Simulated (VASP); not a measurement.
Be3N2: single point with PBE

Crystal: Be3N2.

```
CELL_PARAMETERS angstrom
2.72053 0.00000 0.00000
-1.36027 2.35605 0.00000
0.00000 0.00000 4.50596
ATOMIC_POSITIONS crystal
Be 0.00000 0.00000 0.00000
Be 0.66667 0.33333 0.64963
Be 0.33333 0.66667 0.35037
N 0.33333 0.66667 0.74706
N 0.66667 0.33333 0.25294
```

The cell comes from a database or a generator and needn't be the stable form of this composition.

```yaml
Program: VASP 6.6.1
Task: single point
Functional: PBE
Potentials_or_basis: VASP PAW PBE potentials, release 64 (Be, N)
Cutoff: 520 eV
k_mesh: 7 × 7 × 4
Occupations: gaussian, width 0.01 eV
Spin: no spin polarisation
Dipole_correction: no
Further_INCAR_settings: ALGO = Normal; EDIFF = 1e-06; NBANDS = 16
```

```yaml
Pressure: 29.6 GPa
Largest_force: 0.467 eV/Å
Band_gap_on_the_k_mesh: 4.91 eV, indirect (least direct gap 6.74 eV)
```

Forces on the atoms (eV/Å):
```
Be   0.000  0.000  0.000
Be   0.000  0.000 -0.180
Be   0.000  0.000  0.180
N    0.000  0.000  0.467
N    0.000  0.000 -0.467
```

Stress tensor (GPa, compression positive):
```
31.91  0.00  0.00
 0.00 31.91  0.00
 0.00  0.00 25.08
```

Levels at points of the mesh, in eV from the valence-band top:
| k point | band 5 | band 6 | band 7 | band 8 | band 9 | band 10 | band 11 | band 12 |
| --- | --- | --- | --- | --- | --- | --- | --- | --- |
| (0.00, 0.00, 0.00) | -1.56 | -0.32 | -0.32 | 0.00 | 7.74 | 8.10 | 8.84 | 8.84 |
| (0.00, 0.00, 0.50) | -1.31 | -1.31 | -0.55 | -0.55 | 7.57 | 8.42 | 8.42 | 10.36 |

It took 5.8 s on 1 thread of Intel(R) Xeon(R) 6975P-C (Granite Rapids), on a shared host, peak memory 0.13 GiB.

Caveat: the pressure on the cell as given is tens of GPa; an odd mesh through Γ misses points on the zone boundary, where band edges often lie. Expect the measured gap to be larger: semilocal functionals such as PBE lack the derivative discontinuity.
